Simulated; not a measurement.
# LuN (Fm-3m): cell relaxations under several functionals

Wanted for LuN (Fm-3m): cell relaxations under several functionals.

Program: an electronic-structure code, driven from Python. The levels of theory stand in the script. These are calculated values, not measurements.

**1. The structure**

The structure is cubic, space group Fm-3m (No. 225). Conventional cell: a = 4.766 Å, b = 4.766 Å, c = 4.766 Å, α = 90.00°, β = 90.00°, γ = 90.00°. Lu (site symmetry m-3m) has 6 N at 2.38 Å in its first shell of neighbours. N (site symmetry m-3m) has 6 Lu at 2.38 Å in its first shell of neighbours.

lun.extxyz, read by the script:

```xyz
2
Lattice="0.0 2.383 2.383 2.383 0.0 2.383 2.383 2.383 0.0" Properties=species:S:1:pos:R:3 pbc="T T T"
Lu    0.00000000    0.00000000    0.00000000
N     2.38300000    2.38300000    2.38300000
```

**2. The script**

Input file lattice_lun.py:

```python
"""How the lattice of LuN depends on the functional."""

import dft as az
import numpy as np

TOLERANCE = 1e-07
WIDTH_EV = 0.3

def edges_and_angles(cell):
    cell = np.asarray(cell)
    a, b, c = np.linalg.norm(cell, axis=1)
    cosines = cell[1] @ cell[2] / (b * c), cell[0] @ cell[2] / (a * c), cell[0] @ cell[1] / (a * b)
    return (a, b, c, *np.degrees(np.arccos(cosines)))


def main() -> None:
    xtal = az.Crystal.from_extxyz("lun.extxyz")

    calc = (
        xtal.calculation()
        .scf(tolerance=TOLERANCE)
        .occupations(az.OccupationsMethod.FERMI_DIRAC, width=WIDTH_EV)
        .kpoints(10, center="monkhorst-pack")
        .basis(28 * az.Ry)
        .relax(cell=True, density_extrapolation="second_order")
    )

    levels = [("pbesol", "none"), ("pbesol", "d3bj"), ("blyp", "d3bj")]
    print("level            a       b       c    alpha   beta  gamma  V/atom  steps")
    for name, dispersion in levels:
        seen = []
        run = calc.functional(name, dispersion=dispersion).session().plan()
        done = run.execute(on_event=lambda e: seen.append(e) if e["event"] == "relax_step" else None)
        cell = done.lattice.cell_ang
        label = name if dispersion == "none" else f"{name}+{dispersion}"
        print("{:13s} {:7.4f} {:7.4f} {:7.4f} {:6.2f} {:6.2f} {:6.2f}".format(label, *edges_and_angles(cell)), f"{abs(np.linalg.det(cell)) / len(done.lattice.sites):7.3f} {len(seen):5d}")


if __name__ == "__main__":
    main()
```

**3. What the engine is handed**

The package turns the script's settings into the engine's input (first run):

```yaml
crystal:
  lattice:
    - [0.0, 2.383, 2.383]
    - [2.383, 0.0, 2.383]
    - [2.383, 2.383, 0.0]
  atoms:
    - { symbol: Lu, position: [0.0, 0.0, 0.0] }
    - { symbol: "N", position: [0.5, 0.5, 0.5] }
basis:
  ecutwfc: 380.959407443832
kpoints:
  mp_grid:
    grid: [10, 10, 10]
    shift: [0.5, 0.5, 0.5]
hamiltonian:
  xc: pbesol
  dispersion: none
scf:
  convergence:
    dr2_threshold: 1.0e-07
  occupations:
    method: fermi_dirac
    width: 0.3
relax:
  density_extrapolation: second_order
  cell: {}
```

**4. The run**

Launch:

```console
$ python lattice_lun.py
```

What it wrote:

```text
level            a       b       c    alpha   beta  gamma  V/atom  steps
DeckWarning: basis.ecutwfc = 380.959407443832 eV is below the records' recommended 420 eV, and the density's cutoff is lower with it unless basis.ecutrho_ratio is high enough to keep the records' density cutoff: compare with a run at a higher cutoff
DeckWarning: crystal.symmetry: narrowed to the stabiliser of the k-point mesh — unitary ops 48 → 12; excluded 36 operations that carry a point of the 10×10×10 mesh (shift [0.5, 0.5, 0.5]) off the mesh (the run samples exactly the mesh kpoints.mp_grid names, as under crystal.symmetry.detect: false, and its converged [...]
DeckWarning: relax.cell: scf.convergence.dr2_threshold = 1e-7 eV (the SCF's general default) is looser than the 2e-10 eV advised for a relaxation that steers and ends on the stress (1e-10 eV for each atom of the cell: 2). What an SCF threshold leaves in a stress goes as its square root, and in the free energy as the [...]
pbesol         3.3240  3.3240  3.3240  60.00  60.00  60.00  12.986     7
pbesol+d3bj    3.2979  3.2979  3.2979  60.00  60.00  60.00  12.682     9
blyp+d3bj      3.3415  3.3415  3.3415  60.00  60.00  60.00  13.191     7
```

(Warnings from the package without file and line, shortened.)

It took 35 s on 1 thread of Intel Xeon 6975P-C (Granite Rapids), shared host; peak memory 0.48 GiB.

**5. Inputs of later runs**

The engine's inputs for the other runs:

Run 2, against run 1:

```diff
@@ -17 +17 @@
-  dispersion: none
+  dispersion: d3bj
```

Run 3, against run 1:

```diff
@@ -16,2 +16,2 @@
-  xc: pbesol
-  dispersion: none
+  xc: blyp
+  dispersion: d3bj
```

**6. Run by run**

The 3 runs, in the order started:

| run | functional | dispersion | energy (eV/atom) | final volume (Å³/atom) | pressure (GPa) | SCF cycles in all | CPU time (s) |
| --- | --- | --- | --- | --- | --- | --- | --- |
| 1 | pbesol | none | -7496.9140 | 12.99 | -0.01 | 38 | 11 |
| 2 | pbesol | d3bj | -7497.2636 | 12.68 | -0.01 | 43 | 12 |
| 3 | blyp | d3bj | -7573.2468 | 13.19 | -0.01 | 36 | 11 |

Energies are free energies F = E - TS of the smeared occupations. Totals under unlike functionals or potentials can't be compared directly.

**7. How the relaxation of run 1 went**

The steps of the relaxation:

| step | energy from step 1 (eV/cell) | largest force component (eV/Å) | pressure (GPa) | volume (Å³) |
| --- | --- | --- | --- | --- |
| 1 | 0.0000 | 0.0000 | -6.98 | 27.06 |
| 2 | -0.0274 | 0.0000 | 5.69 | 25.28 |
| 3 | -0.0328 | 0.0000 | -0.30 | 26.05 |
| 4 | -0.0332 | 0.0000 | -0.01 | 26.01 |
| 5 | -0.0247 | 0.0000 | -0.31 | 26.01 |
| 6 | -0.0252 | 0.0000 | -0.01 | 25.97 |
| 7 | -0.0248 | 0.0000 | -0.01 | 25.97 |

Step 1 is the start. Steps 5, 7 each repeat the geometry before them on a plane-wave basis chosen anew, so the energy can jump there without any move. The cutoff lies under the recommended one, as the log warns, so the cell and pressures carry a basis error.

Lengths and angles in the start's conventional setting:

|  | before | after | change |
| --- | --- | --- | --- |
| a (Å) | 4.766 | 4.701 | -1.4 % |
| b (Å) | 4.766 | 4.701 | -1.4 % |
| c (Å) | 4.766 | 4.701 | -1.4 % |
| volume (Å³/atom) | 13.53 | 12.99 | -4.0 % |
| shortest distance (Å) | 2.383 | 2.350 | -1.4 % |
| space group (0.01 Å) | Fm-3m | Fm-3m | same |

**8. The relaxation of run 3, step by step**

Relaxation path:

| step | energy from step 1 (eV/cell) | largest force component (eV/Å) | pressure (GPa) | volume (Å³) |
| --- | --- | --- | --- | --- |
| 1 | 0.0000 | 0.0000 | -4.37 | 27.06 |
| 2 | -0.0150 | 0.0000 | 3.51 | 25.94 |
| 3 | -0.0153 | 0.0000 | -0.12 | 26.43 |
| 4 | -0.0154 | 0.0000 | 0.00 | 26.41 |
| 5 | -0.0095 | 0.0000 | -0.21 | 26.41 |
| 6 | -0.0098 | 0.0000 | -0.01 | 26.38 |
| 7 | -0.0096 | 0.0000 | -0.01 | 26.38 |

Step 1 is the start. Steps 5, 7 each repeat the geometry before them on a plane-wave basis chosen anew, so the energy can jump there without any move. The cutoff lies under the recommended one, as the log warns, so the cell and pressures carry a basis error.

Lengths and angles in the start's conventional setting:

|  | before | after | change |
| --- | --- | --- | --- |
| a (Å) | 4.766 | 4.726 | -0.8 % |
| b (Å) | 4.766 | 4.726 | -0.8 % |
| c (Å) | 4.766 | 4.726 | -0.8 % |
| volume (Å³/atom) | 13.53 | 13.19 | -2.5 % |
| shortest distance (Å) | 2.383 | 2.363 | -0.8 % |
| space group (0.01 Å) | Fm-3m | Fm-3m | same |

**9. Results**

| quantity | value |
| --- | --- |
| runs compared | 3 |
| LuN (run 1): relaxed volume, space group | 12.99 Å³/atom, Fm-3m |
| LuN (run 2): relaxed volume, space group | 12.68 Å³/atom, Fm-3m |
| LuN (run 3): relaxed volume, space group | 13.19 Å³/atom, Fm-3m |

What this shows: Runs 1, 2, 3: each has a cutoff under the recommended one, so what rests on them isn't a property of the system. From smallest to largest: PBEsol+D3BJ (12.68 Å³ an atom, -6.3 % against the start), PBEsol (12.99 Å³ an atom, -4.0 % against the start) and BLYP+D3BJ (13.19 Å³ an atom, -2.5 % against the start). The spread is 4.0 % in volume. What to keep in mind:
- The cutoff lies under the one recommended for these potentials.
- Forces vanish by symmetry, so the ions can't move, and the end may be a saddle.
- Edges and angles that the script prints are those of the cell as typed, here a primitive one.
